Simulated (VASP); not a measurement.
# FeSi2 (Linzhiite) (P4/mmm) in VASP: further runs

One crystal, FeSi2 (Linzhiite), is run at these levels: PBE; tasks: relaxation of cell and atoms.

Everything below comes from runs of VASP 6.6.1. Logs are shortened: lines on timing, memory, paths and dates and some standing lists are left out, and cuts for length are marked.

**1. Starting point**

Symmetry: P4/mmm, No. 123, tetragonal system. Conventional cell: a = 2.684 Å, b = 2.684 Å, c = 5.128 Å, α = 90.00°, β = 90.00°, γ = 90.00°. Around Fe (site symmetry 4/mmm) lie 8 Si at 2.35 Å and 4 Fe at 2.68 Å. Around Si (site symmetry 4mm) lie 4 Fe at 2.35 Å and 5 Si at 2.36 to 2.68 Å.

**2. Relaxation of cell and atoms, PBE**

INCAR reads:

```
SYSTEM = FeSi2
  PREC = Accurate
  ENCUT = 600
  EDIFF = 1E-6
  ISMEAR = 1
  SIGMA = 0.1
  LREAL = .False.
  LASPH = .True.
  NELM = 80
  ALGO = Normal
  ISIF = 3
  LWAVE = .False.
  LCHARG = .False.
  GGA = PE
  IBRION = 2
  NSW = 90
  EDIFFG = -0.01
```

KPOINTS reads:

```
regular mesh
0
Gamma
  14 14 8
  0 0 0
```

POSCAR reads:

```
FeSi2
1.0
    2.6840000000      0.0000000000      0.0000000000
    0.0000000000      2.6840000000      0.0000000000
    0.0000000000      0.0000000000      5.1280000000
Fe Si
1 2
Direct
    0.0000000000      0.0000000000      0.0000000000
    0.5000000000      0.5000000000      0.2700000000
    0.5000000000      0.5000000000      0.7300000000
```

Potentials or basis: VASP PAW PBE potentials, release 64 (Fe, Si).

Run with:

```bash
$ cat potpaw_PBE.64/Fe/POTCAR potpaw_PBE.64/Si/POTCAR > POTCAR
$ mpirun -np 1 vasp_std > vasp.out
```

OUTCAR:

```text
SYSTEM = FeSi2
   PREC = Accurate
   ENCUT = 600
   EDIFF = 1E-6
   ISMEAR = 1
   LREAL = .False.
   LASPH = .True.
   NELM = 80
   ISIF = 3
   GGA = PE
   IBRION = 2
   NSW = 90
   EDIFFG = -0.01

 ion  position               nearest neighbor table
   1  0.000  0.000  0.000-   2 2.35   3 2.35   2 2.35   3 2.35   2 2.35   3 2.35   2 2.35   3 2.35

   2  0.500  0.500  0.270-   1 2.35   1 2.35   1 2.35   1 2.35   3 2.36   3 2.77
   3  0.500  0.500  0.730-   1 2.35   1 2.35   1 2.35   1 2.35   2 2.36   2 2.77

  LATTYP: Found a simple tetragonal cell.
 ALAT       =     2.6840000000
 C/A-ratio  =     1.9105812221

  Lattice vectors:

 A1 = (   2.6840000000,   0.0000000000,   0.0000000000)
 A2 = (   0.0000000000,   2.6840000000,   0.0000000000)
 A3 = (   0.0000000000,   0.0000000000,   5.1280000000)

Analysis of symmetry for initial positions (statically):
=====================================================================
 Subroutine PRICEL returns:
 Original cell was already a primitive cell.

 Routine SETGRP: Setting up the symmetry group for a
 simple tetragonal supercell.

 Subroutine GETGRP returns: Found 16 space group operations
 (whereof 16 operations were pure point group operations)
 out of a pool of 16 trial point group operations.

The static configuration has the point symmetry D_4h.

Analysis of symmetry for dynamics (positions and initial velocities):
=====================================================================
 Subroutine PRICEL returns:
 Original cell was already a primitive cell.

 Routine SETGRP: Setting up the symmetry group for a
 simple tetragonal supercell.

 Subroutine GETGRP returns: Found 16 space group operations
 (whereof 16 operations were pure point group operations)
 out of a pool of 16 trial point group operations.

The dynamic configuration has the point symmetry D_4h.

 Subroutine INISYM returns: Found 16 space group operations
 (whereof 16 operations are pure point group operations),
 and found     1 'primitive' translations

----------------------------------------------------------------------------------------

                                     Primitive cell

  volume of cell :      36.9414

  direct lattice vectors                    reciprocal lattice vectors
     2.684000000  0.000000000  0.000000000     0.372578241  0.000000000  0.000000000
     0.000000000  2.684000000  0.000000000     0.000000000  0.372578241  0.000000000
     0.000000000  0.000000000  5.128000000     0.000000000  0.000000000  0.195007800

  length of vectors
     2.684000000  2.684000000  5.128000000     0.372578241  0.372578241  0.195007800

  position of ions in fractional coordinates (direct lattice)
     0.000000000  0.000000000  0.000000000
     0.500000000  0.500000000  0.270000000
     0.500000000  0.500000000  0.730000000

  ion indices of the primitive-cell ions
   primitive index   ion index
                 1           1
                 2           2
                 3           3

----------------------------------------------------------------------------------------

 KPOINTS: regular mesh

Automatic generation of k-mesh.
 Grid dimensions read from file:
 generate k-points for:   14   14    8

 Generating k-lattice:

  Cartesian coordinates                     Fractional coordinates (reciprocal lattice)
     0.026612732  0.000000000  0.000000000     0.071428571  0.000000000  0.000000000
     0.000000000  0.026612732  0.000000000     0.000000000  0.071428571  0.000000000
     0.000000000  0.000000000  0.024375975     0.000000000  0.000000000  0.125000000

  Length of vectors
     0.026612732  0.026612732  0.024375975

  Shift w.r.t. Gamma in fractional coordinates (k-lattice)
     0.000000000  0.000000000  0.000000000

 Subroutine IBZKPT returns following result:
 ===========================================

 Found    180 irreducible k-points:

 Following reciprocal coordinates:
            Coordinates               Weight
  0.000000  0.000000  0.000000      1.000000
  0.071429  0.000000  0.000000      4.000000
  0.142857  0.000000  0.000000      4.000000
  0.214286  0.000000  0.000000      4.000000
  0.285714  0.000000  0.000000      4.000000
  0.357143  0.000000  0.000000      4.000000
[... 16 lines left out ...]
  0.285714  0.214286  0.000000      8.000000
  0.357143  0.214286  0.000000      8.000000
 [... further k-points ...]
   k-points           NKPTS =    180   k-points in BZ     NKDIM =    180   number of bands    NBANDS=     12
   number of dos      NEDOS =    301   number of ions     NIONS =      3
   total plane-waves  NPLWV =  24192
   dimension x,y,z NGX =    24 NGY =   24 NGZ =   42
   dimension x,y,z NGXF=    48 NGYF=   48 NGZF=   84
   ions per type =               1   2
   NGX,Y,Z   is equivalent  to a cutoff of  14.87, 14.87, 13.62 a.u.
   NGXF,Y,Z  is equivalent  to a cutoff of  29.73, 29.73, 27.23 a.u.
 SYSTEM =  FeSi2
   PREC   = accura    normal or accurate (medium, high low for compatibility)
   ISTART =      0    job   : 0-new  1-cont  2-samecut
   ICHARG =      2    charge: 1-file 2-atom 10-const
   ISPIN  =      1    spin polarized calculation?
   LNONCOLLINEAR =      F non collinear calculations
   LSORBIT =      F    spin-orbit coupling
   LASPH  =      T    aspherical Exc in radial PAW
   ENCUT  =  600.0 eV  44.10 Ry    6.64 a.u.   5.36  5.36 10.24*2*pi/ulx,y,z
   NELM   =     80;   NELMIN=  2; NELMDL= -5     # of ELM steps
   EDIFF  = 0.1E-05   stopping-criterion for ELM
   LREAL  =      F    real-space projection
   EDIFFG = -.1E-01   stopping-criterion for IOM
   NSW    =     90    number of steps for IOM
   IBRION =      2    ionic relax: 0-MD 1-quasi-New 2-CG
   NFREE  =      1    steps in history (QN), initial steepest desc. (CG)
   ISIF   =      3    stress and relaxation
   ISYM   =      2    0-nonsym 1-usesym 2-fastsym
   POTIM  = 0.5000    time-step for ionic-motion
   TEBEG  =    0.0;   TEEND  =   0.0 temperature during run
   PSTRESS=    0.0 pullay stress
   NELECT =      16.0000    total number of electrons
   NUPDOWN=      -1.0000    fix difference up-down
   EMIN   =  10.00;   EMAX   =-10.00  energy-range for DOS
   EFERMI =   0.00;   METHOD = LEGACY
   ISMEAR =     1;   SIGMA  =   0.10  broadening in eV -4-tet -1-fermi 0-gaus
   EFERMI_NEDOS =   21; number of points for ismear=-14 and -15
   IALGO  =     38    algorithm
   IMIX   =      4    mixing-type and parameters
     AMIX     =   0.40;   BMIX     =  1.00
     AMIX_MAG =   1.60;   BMIX_MAG =  1.00
  volume/ion in A,a.u.               =      12.31        83.10
  Fermi-wavevector in a.u.,A,eV,Ry     =   1.238636  2.340683 20.874330  1.534220
  Thomas-Fermi vector in A             =   2.373153
   LORBIT       =      0    0 simple, 1 ext, 2 COOP (PROOUT), +10 PAW based schemes
   GGA     = PE    functional components
   LHFCALC =     F    Hartree Fock is set to
   AEXX    =    0.0000 exact exchange contribution
   IVDW    =     0    specifies the selected vdW correction
   LEPSILON=     F    determine dielectric tensor
   LRPA    =     F    only Hartree local field effects (RPA)
 conjugate gradient relaxation of ions
 non-spin polarized calculation
 Methfessel and Paxton  Order N= 1 SIGMA  =   0.10
  energy-cutoff  :      600.00
  volume of cell :       36.94
 maximum number of plane-waves:      1252
 NGX is ok and might be reduce to    24
   NGX = 11   NGY = 11   NGZ = 21

--------------------------------------- Ionic step        1  -------------------------------------------

 number of electron      16.0000000 magnetization

 Free energy of the ion-electron system (eV)
  ---------------------------------------------------
  ext. energy  EPLUGINS =         0.00000000
  ---------------------------------------------------
  free energy    TOTEN  =       -20.23724642 eV

  energy without entropy =      -20.23710847  energy(sigma->0) =      -20.23720043

 E-fermi :  10.0392     XC(G=0): -11.9840

 val. band max:       10.0340769083   @ k =   0.4286   0.4286   0.1250
 cond. band min:      10.0544146406   @ k =   0.4286   0.2143   0.0000
 fundamental gap:      0.0203377323
 Fermi energy:        10.0392009281

 k-point     1 :       0.0000    0.0000    0.0000
  band No.  band energies     occupation
      1      -3.9523      2.00000
      2       0.7919      2.00000
      3       2.0470      2.00000
      4       6.4335      2.00000
      5       8.3644      2.00000
      6       8.4829      2.00000
      7       8.4829      2.00000
      8       9.3234      2.00000
      9      14.5903      0.00000
     10      14.5903      0.00000
     11      16.4819      0.00000
     12      17.1854      0.00000

 k-point     2 :       0.0714    0.0000    0.0000
  band No.  band energies     occupation
      1      -3.8482      2.00000
      2       0.8650      2.00000
      3       2.1466      2.00000
      4       6.4311      2.00000
      5       8.3595      2.00000
      6       8.3910      2.00000
      7       8.5024      2.00000
      8       9.2297      2.00000
      9      13.5168      0.00000
     10      14.7369      0.00000
     11      16.5998      0.00000
     12      17.2429      0.00000
[... 463 lines left out ...]
 POSITION                                       TOTAL-FORCE (eV/Angst)
 -----------------------------------------------------------------------------------
      0.00000      0.00000     -0.00000         0.000000      0.000000      0.000000
      1.35139      1.35139      1.40002        -0.000000     -0.000000     -0.024767
      1.35139      1.35139      3.73484         0.000000     -0.000000      0.024767
 -----------------------------------------------------------------------------------
    total drift:                                0.000000      0.000000      0.000000

  FREE ENERGIE OF THE ION-ELECTRON SYSTEM (eV)
  ---------------------------------------------------
  free  energy   TOTEN  =       -20.2509176030 eV

  energy  without entropy=      -20.2509767937  energy(sigma->0) =      -20.25093733

--------------------------------------- Ionic step        5  -------------------------------------------

 number of electron      16.0000001 magnetization

 Free energy of the ion-electron system (eV)
  ---------------------------------------------------
  ext. energy  EPLUGINS =         0.00000000
  ---------------------------------------------------
  free energy    TOTEN  =       -20.25097620 eV

  energy without entropy =      -20.25102232  energy(sigma->0) =      -20.25099157

 E-fermi :   9.8258     XC(G=0): -11.9153

 val. band max:        9.8223035471   @ k =   0.4286   0.4286   0.0000
 cond. band min:       9.8305023898   @ k =   0.4286   0.4286   0.1250
 fundamental gap:      0.0081988426
 Fermi energy:         9.8257681935

 k-point     1 :       0.0000    0.0000    0.0000
  band No.  band energies     occupation
      1      -4.0245      2.00000
      2       0.7047      2.00000
      3       1.9423      2.00000
      4       6.3647      2.00000
      5       8.2072      2.00000
      6       8.3363      2.00000
      7       8.3363      2.00000
      8       9.1562      2.00000
      9      14.2446      0.00000
     10      14.2446      0.00000
     11      16.3320      0.00000
     12      16.8770      0.00000

 k-point     2 :       0.0714    0.0000    0.0000
  band No.  band energies     occupation
      1      -3.9224      2.00000
      2       0.7773      2.00000
      3       2.0402      2.00000
      4       6.3613      2.00000
      5       8.2003      2.00000
      6       8.2482      2.00000
      7       8.3554      2.00000
      8       9.0660      2.00000
      9      13.1911      0.00000
     10      14.3864      0.00000
     11      16.4485      0.00000
     12      16.9966      0.00000
[... 352 lines left out ...]
 POSITION                                       TOTAL-FORCE (eV/Angst)
 -----------------------------------------------------------------------------------
      0.00000      0.00000      5.13872        -0.000000      0.000000      0.000000
      1.35151      1.35151      1.40029         0.000000      0.000000      0.000334
      1.35151      1.35151      3.73843        -0.000000     -0.000000     -0.000334
 -----------------------------------------------------------------------------------
    total drift:                               -0.000000      0.000000      0.000000

  FREE ENERGIE OF THE ION-ELECTRON SYSTEM (eV)
  ---------------------------------------------------
  free  energy   TOTEN  =       -20.2509762023 eV

  energy  without entropy=      -20.2510223172  energy(sigma->0) =      -20.25099157

 reached required accuracy - stopping structural energy minimisation
```

Run time: 2.8 min. Hardware: 1 thread of Intel Xeon Platinum 8488C (Sapphire Rapids), shared host; peak memory 0.24 GiB.

What came out:

| Item | Value |
| --- | --- |
| Free energy | -20.2510 eV |
| Relaxed volume | 12.52 Å³/atom |
| Relaxed cell | a = 2.703 Å, b = 2.703 Å, c = 5.139 Å, α = 90.00°, β = 90.00°, γ = 90.00° |
| Space group after relaxing (to 0.05 Å) | P4/mmm (No. 123) |
| Energy gained by relaxing | 4.6 meV/atom |
| Ionic steps | 5 |
| Pressure after relaxing | 0.0 GPa |
| Band gap on the k mesh | none (metal or under the smearing width) |

Stress tensor (GPa, compression positive):
```
-0.04  0.00  0.00
 0.00 -0.04  0.00
 0.00  0.00  0.04
```

The path:
```
step  energy change (eV)  largest force (eV/Å)  pressure (GPa)  volume (Å³)
   1              0.0000                0.4989            3.60        36.94
   2              0.0046                0.4409           -4.49        38.44
   3             -0.0135                0.0527           -0.33        37.62
   4             -0.0137                0.0248            0.14        37.51
   5             -0.0137                0.0003           -0.01        37.55
```

Final structure:
```
Fe Si
1.0
     2.70303    0.00000    0.00000
     0.00000    2.70303    0.00000
     0.00000    0.00000    5.13872
Fe Si
1 2
Direct
  0.00000 0.00000 0.00000
  0.50000 0.50000 0.27250
  0.50000 0.50000 0.72750
```

(Continued in part 2 of 2.)
